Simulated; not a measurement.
**CaMg: moving Ca off its site**

CaMg, Pm-3m, a = 3.966 Å (as given, not relaxed at this level: -2.0 GPa). The structure is a Materials Project entry; whether it is the stable form wasn't checked. The program: LDA, PAW, 420 eV, Γ-centred 12×12×12 mesh on 2 atoms, Gaussian smearing 0.15 eV; no spin polarisation.

```
CELL_PARAMETERS angstrom
3.96614 0.00000 0.00000
0.00000 3.96614 0.00000
0.00000 0.00000 3.96614
ATOMIC_POSITIONS crystal
Ca 0.00000 0.00000 0.00000
Mg 0.50000 0.50000 0.50000
```

Atom 1 (Ca) moves by x along the unit vector (-0.577, -0.577, -0.577), with its periodic images; all else is held. y is the free energy of the cell over the start, F the force along the path summed over the moved atoms. Symmetry makes y even in x.

| x (Å) | y (meV) | F (eV/Å) |
| --- | --- | --- |
| -0.200 | 39.93 | 0.41 |
| -0.100 | 9.86 | 0.20 |
| 0.000 | 0.00 | 0.00 |
| 0.050 | ? | ? |
| 0.075 | 5.53 | -0.15 |
| 0.125 | 15.44 | -0.25 |
| 0.150 | 22.29 | -0.30 |
| 0.175 | 30.45 | -0.35 |

Q: Fit y = c2 x² + c4 x⁴ to the energies of the other rows, give the force constant, and predict energy and force of the missing row.

A: Least squares on the rows shown. y = 981.38 x² + 421.31 x⁴. The force constant is 2 c2 = 1.96 eV/Å², for the cell as given, at -2.0 GPa (for all images moving together, not for a lone atom). With two atoms in a cubic cell this is the optical mode at Γ (in a metal it hangs on mesh and smearing): ω = 521.5 √(2 c2/μ) = 188 cm⁻¹ for μ = 15.13 u. The force −dy/dx at the missing row is -0.10 eV/Å (computed -0.10). At x = 0.050 the fit asked for gives 2.46 meV. The run gave 2.46 meV, the same to the digits shown.

Run times: 7 of the runs behind this (LDA single point; inputs of 2 atoms) took 1.9 to 6.9 s of wall time each (median 6.8 s), on one thread (processor not recorded). The program was a development build.
